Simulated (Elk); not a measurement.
SrO:

```xyz
2
Lattice="0.0000 2.5663 2.5663 2.5663 0.0000 2.5663 2.5663 2.5663 0.0000" Properties=species:S:1:pos:R:3 pbc="T T T"
Sr    2.5663    2.5663    2.5663
O     0.0000    0.0000    0.0000
```

Base run:

- Program: Elk 11.2.3 (patched build)
- Functional: PBE
- Potentials or basis: APW+lo converged
- rgkmax: 10
- k mesh: 9 × 9 × 9
- Occupations: fermi-dirac, width 0.05 eV
- Spin: no spin polarisation

Its results: band gap on the k mesh 3.37 eV, indirect (least direct gap 3.45 eV).

Task: The run is repeated on the same cell with these changes: functional from PBE to PBEsol. What comes out?

Result: Band gap on the k mesh 3.26 eV, indirect (least direct gap 3.34 eV).

Caveats: an odd mesh through Γ misses points on the zone boundary, where band edges often lie.

Not every run made on this cell is shown here.

Of two timed runs behind this (inputs of 2 atoms), the shorter needed 17 s of wall time and the longer 20 s, on 4 threads of Intel Xeon 6975P-C (Granite Rapids) or Intel Xeon Platinum 8559C (Emerald Rapids). The hosts were shared, so the times are rough.
